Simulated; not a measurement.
TiSi:

```
Ti Si
1.0
     3.79895    0.00000    0.00000
     0.00000    1.80670    2.13948
     0.00000   -1.80670    2.13948
Ti Si
1 1
Direct
  0.00000 0.04484 0.04484
  0.50000 0.55666 0.55666
```

The cell comes from a database or a generator and needn't be the stable form of this composition.

* Program: an electronic-structure code
* Task: relaxation of cell and atoms
* Functional: PBEsol
* Potentials or basis: all-electron LAPW, scalar-relativistic
* Basis error allowed: 0.001 eV/atom
* k mesh: 7 × 10 × 10
* Occupations: fermi-dirac, width 0.05 eV
* Spin: no spin polarisation

At the start: volume 14.68 Å³/atom.

Task: Where does the relaxation end?

Result: Over 7 steps the energy falls by 9.6 meV/atom and the volume is 14.13 Å³/atom (-3.8 %); space group Cmmm (No. 65, to 0.05 Å).

The path:
```
step  energy change (eV)  largest force (eV/Å)  volume (Å³)
   1              0.0000                0.0417        29.37
   2             -0.0170                0.0394        28.12
   3             -0.0186                0.0293        28.27
   4             -0.0191                0.0072        28.28
   5             -0.0193                0.0031        28.25
   6             -0.0193                0.0002        28.26
   7             -0.0193                0.0002        28.26
```

Final structure:
```cif
data_structure
_symmetry_space_group_name_H-M 'P 1'
_symmetry_Int_Tables_number 1
_cell_length_a 3.8017
_cell_length_b 2.7406
_cell_length_c 2.7406
_cell_angle_alpha 81.787
_cell_angle_beta 90.000
_cell_angle_gamma 90.000
_cell_volume 28.26
loop_
_atom_site_label
_atom_site_type_symbol
_atom_site_fract_x
_atom_site_fract_y
_atom_site_fract_z
_atom_site_occupancy
Ti1 Ti 0.00000 0.05073 0.05073 1
Si1 Si 0.50000 0.55077 0.55077 1
```

Time and hardware: the PBEsol cell relaxation behind this (2 atoms in its input) needed 3.3 min (wall time) on one thread of Intel Xeon at 2.5 GHz (Skylake/Cascade Lake), with a peak memory of 0.39 GiB. The command was `dft run input.yaml --threads 1 --pin off --max-ram 3072MiB --backend cpu --events-out ev --progress --plain --runs-dir out`. The host was shared, so the time is rough. The program was a development build.
